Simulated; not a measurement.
**TaAl3: relaxing the structure by PAW and LAPW**

Aim: relax TaAl3 (cell and atoms relaxed from the given volume) with PAW and LAPW. Both runs start alike, so that frozen cores can be judged against all electrons.

Computed with an electronic-structure code (DFT PBE, scalar-relativistic, unless a step's input says otherwise).

## 1. The system as given

Symmetry: I4/mmm, No. 139, tetragonal system. The conventional cell has a = 3.841 Å, b = 3.841 Å, c = 8.540 Å, α = 90.00°, β = 90.00°, γ = 90.00°. Ta (site symmetry 4/mmm) is surrounded by 12 Al at 2.72 to 2.87 Å. Al (site symmetry 4/mmm) has 4 Ta at 2.72 Å and 8 Al at 2.87 Å as nearest neighbours. Around Al (site symmetry -4m2) lie 8 Al at 2.72 to 2.87 Å and 4 Ta at 2.87 Å.

As a file:

```
CELL_PARAMETERS angstrom
-1.92060 1.92060 4.27010
1.92060 -1.92060 4.27010
1.92060 1.92060 -4.27010
ATOMIC_POSITIONS crystal
Ta 0.50000 0.50000 0.00000
Al 0.00000 0.00000 0.00000
Al 0.75000 0.25000 0.50000
Al 0.25000 0.75000 0.50000
```

The cell comes from a crystallographic database entry that wasn't checked; take it as a given geometry, which may be far from equilibrium.

Atoms are numbered in the order of the input: Ta1, Al2, Al3, Al4.

## 2. PAW on the default files

Contents of input.yaml:

```yaml
crystal:
  lattice:
    - [-1.9206, 1.9206, 4.2701]
    - [1.9206, -1.9206, 4.2701]
    - [1.9206, 1.9206, -4.2701]
  atoms:
    - { symbol: Ta, position: [0.5, 0.5, 0.0] }
    - { symbol: Al, position: [0.0, 0.0, 0.0] }
    - { symbol: Al, position: [0.75, 0.25, 0.5] }
    - { symbol: Al, position: [0.25, 0.75, 0.5] }
kpoints:
  mp_grid: { grid: [12, 12, 12] }
scf:
  occupations: { method: fermi_dirac, width: 0.05 }
hamiltonian:
  xc: pbe
  pseudopotentials: { kind: paw }
output:
  forces: true
  stress: true
  efg: { contact_densities: true }
relax:
  f_tol: 0.005
  max_steps: 80
  cell: {}
```

Run with:

```
> dft run input.yaml --threads 1 --pin off --max-ram 3072MiB --backend cpu --events-out ev --progress --plain --runs-dir out
```

Standard output:

```text
Ta: output.efg is read without spin–orbit coupling, which moves field gradients at and beside such atoms by some per cent and up to a factor of two; PAW files take it under magnetization.noncollinear and magnetization.spin_orbit
Engine: dft
Pseudopotentials: kind: paw
Pseudopotential: Ta, paw, valence charge 13, recommended cutoff 420 eV (normal)
Pseudopotential: Al, paw, valence charge 3, recommended cutoff 420 eV (normal)
Functional definition: PBE
  parameter kappa = 0.804
  parameter beta = 0.06672455060314922
  exchange = pbe_x(kappa = kappa, mu = beta*pi^2/3)
  correlation = pbe_c(beta = beta)
Crystal: 4 atoms, lattice volume = 63.005 Å³
Basis set: ecut = 420 eV, 1219 PW (Γ), exchange–correlation on 72×72×72 points (8 copies of the dense FFT grid, shifted against one another)
Bands: 15, of which v1, the nominal top of the filled ones, is band 11 counted from 1 (10 counted from 0)
Symmetry: 16 space group operations
Space group: I4/mmm (ITA 139), of the structure as read, at distance tolerance 4.0e-5 Å
k-points: 163 of 1728
Non-local potential: Ta, projectors of the file, l = 0: 3, l = 1: 2, l = 2: 2, l = 3: 1
Non-local potential: Al, projectors of the file, l = 0: 2, l = 1: 2, l = 2: 1
PAW form: soft (Blöchl's): semilocal exchange-correlation on the pseudo side does not see the compensation charge
PAW one-centre angular grid: Ta, 590 points (default); XC on 64 Gauss nodes
PAW one-centre angular grid: Al, 110 points (default); XC on 64 Gauss nodes
Initial density: superposition of atomic densities (neutral atoms: chi_scale 0, normalization atom), corrected by the library's trained network
Initial wavefunctions: pseudopotential atomic-orbital guess
Functional: x = pbe(κ = 0.804, μ = 0.2195149727645171), c = pbe(β = 0.06672455060314922)
SCF iter   1: F=—  HF=-11546.018690 eV  |F-HF|=—  |Δ(HF+E_count)|=         —  Δρ=1.97e-3  dr2=2.30e-3  ethr=1.77e-3  ⟨swp⟩=5.9  Hψ=14836  notcnv=0
preconditioner: auto → Kerker (q_TF=auto, 2.289 Å⁻¹)  [metal: Δε(μ)=0.021 eV  Ē_g=6.105 eV  σ=0.050 eV  W_gap=0.11  n_scr=10 (ndim 8)  ℏωp=17.5 eV  f_vac=0.000  D(μ)=0.66/eV (n_scr^D=0)]
SCF iter   2: F=—  HF=-11546.018725 eV  |F-HF|=—  |Δ(HF+E_count)|=   3.52e-5  Δρ=9.77e-4  dr2=3.36e-4  ethr=1.04e-5  ⟨swp⟩=1.4  Hψ=4172  notcnv=0
SCF iter   3: F=—  HF=-11546.018854 eV  |F-HF|=—  |Δ(HF+E_count)|=   1.29e-4  Δρ=2.81e-4  dr2=3.70e-5  ethr=1.53e-6  ⟨swp⟩=2.0  Hψ=3312  notcnv=0
SCF iter   4: F=—  HF=-11546.018872 eV  |F-HF|=—  |Δ(HF+E_count)|=   1.80e-5  Δρ=3.45e-5  dr2=6.74e-7  ethr=1.68e-7  ⟨swp⟩=2.4  Hψ=3416  notcnv=0
iter 5 did not close the SCF: its close was put off for the readings that it lacked (scf_convergence_deferred on its scf_iter line)
SCF iter   5: F=-11546.018872 eV  HF=-11546.018872 eV  |F-HF|=3.86e-9  |Δ(HF+E_count)|=   1.22e-8  Δρ=4.76e-6  dr2=1.33e-8  ethr=3.06e-9  ⟨swp⟩=2.0  Hψ=3475  notcnv=0
SCF iter   6: F=-11546.018872 eV  HF=-11546.018872 eV  |F-HF|=4.18e-11  |Δ(HF+E_count)|=  5.88e-10  Δρ=7.60e-7  dr2=3.19e-10  ethr=6.06e-11  ⟨swp⟩=2.0  Hψ=8001  notcnv=0
SCF 1 converged in 6 iterations: F = -11546.018872 eV  dr2 = 3.19e-10
relax step   1: F+E_penalty+E_count = -11546.01887188 eV  Δ(F+E_penalty+E_count) = +0.000e0 eV  max|allowed force component| = 5.204e-18 eV/Å  Δτ_max = 0.0000 Å  P = +1.652 GPa  Ω = 63.005 Å³  (6 SCF iters, dr2 threshold 1.00e-7 eV, accepted)
Crystal: 4 atoms, lattice volume = 64.347 Å³
Basis set: ecut = 420 eV, 1299 PW (Γ), exchange–correlation on 72×72×72 points (8 copies of the dense FFT grid, shifted against one another)
Initial density: handed on by an earlier stage of this run
Initial wavefunctions: those handed on with the density
iter 1 solved again at ethr=5.00e-6 eV; its pass at ethr=3.10e-3 eV (dr2=1.10e-3 eV) is discarded
SCF iter   1: F=—  HF=-11546.020506 eV  |F-HF|=—  |Δ(HF+E_count)|=         —  Δρ=8.84e-4  dr2=1.16e-3  ethr=5.00e-6  ⟨swp⟩=2.0  Hψ=16059  notcnv=0
preconditioner: auto → Kerker (q_TF=auto, 2.281 Å⁻¹)  [metal: Δε(μ)=0.024 eV  Ē_g=6.013 eV  σ=0.050 eV  W_gap=0.12  n_scr=10 (ndim 8)  ℏωp=17.3 eV  f_vac=0.000  D(μ)=0.68/eV (n_scr^D=0)]
SCF iter   2: F=—  HF=-11546.020198 eV  |F-HF|=—  |Δ(HF+E_count)|=   3.08e-4  Δρ=4.37e-4  dr2=2.13e-4  ethr=5.00e-6  ⟨swp⟩=2.1  Hψ=2924  notcnv=0
SCF iter   3: F=—  HF=-11546.020107 eV  |F-HF|=—  |Δ(HF+E_count)|=   9.09e-5  Δρ=1.40e-4  dr2=1.85e-5  ethr=9.66e-7  ⟨swp⟩=2.2  Hψ=3191  notcnv=0
SCF iter   4: F=—  HF=-11546.020101 eV  |F-HF|=—  |Δ(HF+E_count)|=   6.39e-6  Δρ=3.49e-5  dr2=8.88e-7  ethr=8.42e-8  ⟨swp⟩=2.3  Hψ=3376  notcnv=0
SCF iter   5: F=-11546.020101 eV  HF=-11546.020101 eV  |F-HF|=1.82e-11  |Δ(HF+E_count)|=   3.33e-7  Δρ=2.02e-6  dr2=1.70e-9  ethr=1.82e-9  ⟨swp⟩=4.0  Hψ=7841  notcnv=0
SCF 2 converged in 5 iterations: F = -11546.020101 eV  dr2 = 1.70e-9
relax step   2: F+E_penalty+E_count = -11546.02010055 eV  Δ(F+E_penalty+E_count) = -1.229e-3 eV  max|allowed force component| = 1.214e-17 eV/Å  Δτ_max = 0.0000 Å  P = -1.166 GPa  Ω = 64.347 Å³  energy of the carried Pulay correction = -5.747e-4 eV  (5 SCF iters, dr2 threshold 4.00e-7 eV, accepted)
Crystal: 4 atoms, lattice volume = 63.782 Å³
Basis set: ecut = 420 eV, 1291 PW (Γ), exchange–correlation on 72×72×72 points (8 copies of the dense FFT grid, shifted against one another)
iter 1 solved again at ethr=6.74e-7 eV; its pass at ethr=3.10e-3 eV (dr2=1.48e-4 eV) is discarded
SCF iter   1: F=—  HF=-11546.022577 eV  |F-HF|=—  |Δ(HF+E_count)|=         —  Δρ=3.78e-4  dr2=1.76e-4  ethr=6.74e-7  ⟨swp⟩=2.0  Hψ=15705  notcnv=0
preconditioner: auto → Kerker (q_TF=auto, 2.285 Å⁻¹)  [metal: Δε(μ)=0.024 eV  Ē_g=6.048 eV  σ=0.050 eV  W_gap=0.12  n_scr=10 (ndim 8)  ℏωp=17.4 eV  f_vac=0.000  D(μ)=0.67/eV (n_scr^D=0)]
SCF iter   2: F=—  HF=-11546.022541 eV  |F-HF|=—  |Δ(HF+E_count)|=   3.58e-5  Δρ=1.99e-4  dr2=3.89e-5  ethr=6.74e-7  ⟨swp⟩=2.1  Hψ=2886  notcnv=0
SCF iter   3: F=—  HF=-11546.022522 eV  |F-HF|=—  |Δ(HF+E_count)|=   1.90e-5  Δρ=5.44e-5  dr2=2.66e-6  ethr=1.77e-7  ⟨swp⟩=2.5  Hψ=3461  notcnv=0
SCF iter   4: F=-11546.022521 eV  HF=-11546.022521 eV  |F-HF|=8.70e-8  |Δ(HF+E_count)|=   9.07e-7  Δρ=1.31e-5  dr2=1.31e-7  ethr=1.82e-9  ⟨swp⟩=4.8  Hψ=8043  notcnv=0
SCF 3 converged in 4 iterations: F = -11546.022521 eV  dr2 = 1.31e-7
relax step   3: F+E_penalty+E_count = -11546.02252074 eV  Δ(F+E_penalty+E_count) = -2.420e-3 eV  max|allowed force component| = 4.337e-18 eV/Å  Δτ_max = 0.0000 Å  P = -0.021 GPa  Ω = 63.782 Å³  energy of the carried Pulay correction = -3.330e-4 eV  (4 SCF iters, dr2 threshold 4.00e-7 eV, accepted)
Initial wavefunctions: pseudopotential atomic-orbital guess (no wavefunctions were taken with the density)
iter 1 solved again at ethr=2.87e-8 eV; its pass at ethr=3.10e-3 eV (dr2=6.30e-6 eV) is discarded
SCF iter   1: F=—  HF=-11546.022855 eV  |F-HF|=—  |Δ(HF+E_count)|=         —  Δρ=1.02e-4  dr2=2.92e-7  ethr=2.87e-8  ⟨swp⟩=3.0  Hψ=21639  notcnv=0
preconditioner: auto → Kerker (q_TF=auto, 2.285 Å⁻¹)  [metal: Δε(μ)=0.024 eV  Ē_g=6.049 eV  σ=0.050 eV  W_gap=0.12  n_scr=10 (ndim 8)  ℏωp=17.4 eV  f_vac=0.000  D(μ)=0.67/eV (n_scr^D=0)]
SCF iter   2: F=—  HF=-11546.022879 eV  |F-HF|=—  |Δ(HF+E_count)|=   2.45e-5  Δρ=5.19e-5  dr2=7.13e-8  ethr=1.33e-9  ⟨swp⟩=1.8  Hψ=3355  notcnv=0
SCF iter   3: F=—  HF=-11546.022882 eV  |F-HF|=—  |Δ(HF+E_count)|=   3.11e-6  Δρ=2.68e-6  dr2=2.34e-9  ethr=3.24e-10  ⟨swp⟩=1.0  Hψ=2468  notcnv=0
SCF iter   4: F=—  HF=-11546.022882 eV  |F-HF|=—  |Δ(HF+E_count)|=   2.52e-9  Δρ=1.05e-6  dr2=2.13e-10  ethr=1.06e-11  ⟨swp⟩=2.5  Hψ=3535  notcnv=0
SCF iter   5: F=-11546.022882 eV  HF=-11546.022882 eV  |F-HF|=1.82e-12  |Δ(HF+E_count)|=  8.97e-10  Δρ=5.05e-8  dr2=2.09e-12  ethr=1.00e-12  ⟨swp⟩=4.4  Hψ=7921  notcnv=0
SCF 4 converged in 5 iterations: F = -11546.022882 eV  dr2 = 2.09e-12
relax step   4: F+E_penalty+E_count = -11546.02288241 eV  Δ(F+E_penalty+E_count) = -3.617e-4 eV  max|allowed force component| = 8.674e-18 eV/Å  Δτ_max = 0.0000 Å  P = -0.012 GPa  Ω = 63.782 Å³  stress off target by 4.08e-2 GPa  SCF on the basis re-selected at this cell (its energy is not comparable with the rows above)  (5 SCF iters)
basis re-selected at this cell: Δ(F+E_penalty+E_count) = -3.617e-4 eV, ΔP = +0.009 GPa vs the last step (what re-selecting the basis moved, of the pressure what is left beyond the Pulay correction that the steps carried, after the strain that the cell walked since its last selection, with what the two solves' SCF thresholds leave and, on support functions, any second-order correction that the steps lacked; it is no measure of the basis error at this ecutwfc). This SCF's stress stands 4.08e-2 GPa from its target on what of the cell is left free (relax.cell.stress_tol is 5.00e-2 GPa) and its largest allowed force component is 8.67e-18 eV/Å (relax.f_tol is 5.00e-3 eV/Å): within both
SCF converged after 5 iterations
Free energy (F): -11546.022882 eV
Harris-Foulkes:  -11546.022882 eV  (|F-HF|=1.82e-12)
Internal energy: -11546.017374 eV  (E = F + TS)
E sigma→0 (E₀):  -11546.020128 eV
Entropy (-TS):   -0.005508 eV (-1.377 meV/atom)
Fermi energy:    11.646077 eV
--- Per-component energies (eV) ---
  E_band       = -140.286851
  E_kinetic    = 438.158465
  E_local      = -966.325770  (includes V_loc(G=0)·N_el)
  E_nonlocal   = 46.196911
  E_hartree    = 379.925697
  E_xc         = -339.254788
  E_vxc        = -293.029529  (∫ρ·V_xc dr)
  E_paw        = -9799.616890  (= ΣΔE_a)
  E_vpaw       = -125.138520  (= ΣTr[D̂ρ^β])
  E_aug_tail   = 0.000149  (compensation charges beyond the density's cutoff)
  E_ewald      = -1305.101147
  E_smearing   = -0.005508  (= −TS)
  E_closure    = -0.000000  (closes the sum)
  Σ components = -11546.022882   (vs F -11546.022882, Δ=0.00e0)
--- Forces (eV/Å), atoms counted from 1 ---
  atom   1  Ta     0.00000000     0.00000000     0.00000000
  atom   2  Al     0.00000000     0.00000000     0.00000000
  atom   3  Al     0.00000000     0.00000000     0.00000000
  atom   4  Al     0.00000000    -0.00000000     0.00000000
  max |Σ_I F_I| component: 1.39e-17 eV/Å
--- Stress (GPa, compression-positive) ---
       -0.038642       0.000000       0.000000
        0.000000      -0.038642      -0.000000
       -0.000000       0.000000       0.040818
  P = ⅓ Tr σ = -0.0122 GPa (-0.122 kbar)
--- PAW observables at the nuclei: V_zz in 10²¹ V/m², potentials from the cell's mean, atoms counted from 1 ---
  atom   1  Ta V_zz =   -23.007112   η = 0.0000   by run symmetry: allowed
            electrostatic potential = -14490.789067 V   contact ρ = 8154425.239044 e/Å³
  atom   2  Al V_zz =    +4.222078   η = 0.0000   by run symmetry: allowed
            electrostatic potential = -1235.071650 V   contact ρ = 10086.717415 e/Å³
  atom   3  Al V_zz =    -0.913779   η = 0.0000   by run symmetry: allowed
            electrostatic potential = -1235.052301 V   contact ρ = 10083.733157 e/Å³
  atom   4  Al V_zz =    -0.913779   η = 0.0000   by run symmetry: allowed
            electrostatic potential = -1235.052301 V   contact ρ = 10083.733157 e/Å³
--- Relaxed structure (3 steps of the walk, 3 accepted, 1 SCFs on fresh bases) ---
  F+E_penalty+E_count = -11546.02288241 eV   max|allowed force component| = 8.674e-18 eV/Å   (the final SCF, on the basis selected at the relaxed cell)
  cell:  # Å, volume = 63.7824 Å³
    - [-1.9295970436882801, 1.9295970436882801, 4.282602630281651]
    - [1.9295970436882801, -1.9295970436882801, 4.282602630281651]
    - [1.9295970436882801, 1.9295970436882801, -4.282602630281651]
  atoms:
    - { symbol: Ta, position: [0.49999999999999994, 0.49999999999999994, 2.099220237700525e-35] }
    - { symbol: Al, position: [8.660595869725494e-70, 2.9769887131102813e-35, 2.9769887131102813e-35] }
    - { symbol: Al, position: [0.7499999999999999, 0.25, 0.49999999999999994] }
    - { symbol: Al, position: [0.25, 0.7499999999999999, 0.49999999999999994] }
```

Wall time 31 s (1 thread of Intel Xeon Platinum 8259CL at 2.50GHz (Skylake/Cascade Lake), shared host); peak memory 0.57 GiB.

Step by step:

```
step  energy from step 1 (eV/cell)  largest force component (eV/Å)  pressure (GPa)  volume (Å³)
   1                        0.0000                          0.0000            1.65        63.00
   2                       -0.0012                          0.0000           -1.17        64.35
   3                       -0.0036                          0.0000           -0.02        63.78
   4                       -0.0040                          0.0000           -0.01        63.78
```

Step 1 is the start. Step 4 repeats the geometry before on a plane-wave basis chosen anew for that cell, so the energy can jump there without any move; the table keeps such jumps.

| input's cell | before | after | change |
| --- | --- | --- | --- |
| a (Å) | 5.061 | 5.078 | +0.3 % |
| b (Å) | 5.061 | 5.078 | +0.3 % |
| c (Å) | 5.061 | 5.078 | +0.3 % |
| α (°) | 135.39 | 135.33 | -0.06° |
| β (°) | 135.39 | 135.33 | -0.06° |
| γ (°) | 64.92 | 65.01 | +0.09° |
| volume (Å³/atom) | 15.75 | 15.95 | +1.2 % |

(Part 1 of 2 ends here.)
